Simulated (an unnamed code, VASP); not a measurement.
**Two plane-wave programs on BaO2**

```
CELL_PARAMETERS angstrom
-1.91734 1.91734 3.46183
1.91734 -1.91734 3.46183
1.91734 1.91734 -3.46183
ATOMIC_POSITIONS crystal
Ba 0.00000 0.00000 0.00000
O 0.39228 0.39228 0.00000
O 0.60772 0.60772 0.00000
```

Alike in both runs: functional PBE; k mesh 10 × 10 × 10; occupations gaussian, width 0.02 eV; no spin polarisation.

The unnamed code relaxed the structure, and its values are those at the end. VASP's run is a single point on that final structure, the one shown.

```csv
,VASP,unnamed code
version,VASP 6.6.1,unnamed code
potentials or method,"VASP PAW PBE potentials, release 64 (Ba_sv, O)","scalar-relativistic, plane waves, PAW"
plane-wave cutoff (eV),520,420
valence electrons in the cell,22,22
```

|  | VASP | unnamed code | unnamed code less VASP |
| --- | --- | --- | --- |
| gap on the k mesh at the Fermi level (eV) | 2.21 | 2.31 | +0.100 |
| least direct gap on the mesh (eV) | 2.21 | 2.31 | +0.100 |
| pressure (GPa) | 1.9 | 0.0 | -1.90 |
| rms of the force components (eV/Å) | 0.102 | 0.000 | -0.1015 |

Caveats: spin-orbit coupling is left out, which moves the levels of the heavy elements. A k mesh can miss the band edges. Expect the measured gap to be larger: semilocal functionals such as PBE lack the derivative discontinuity.
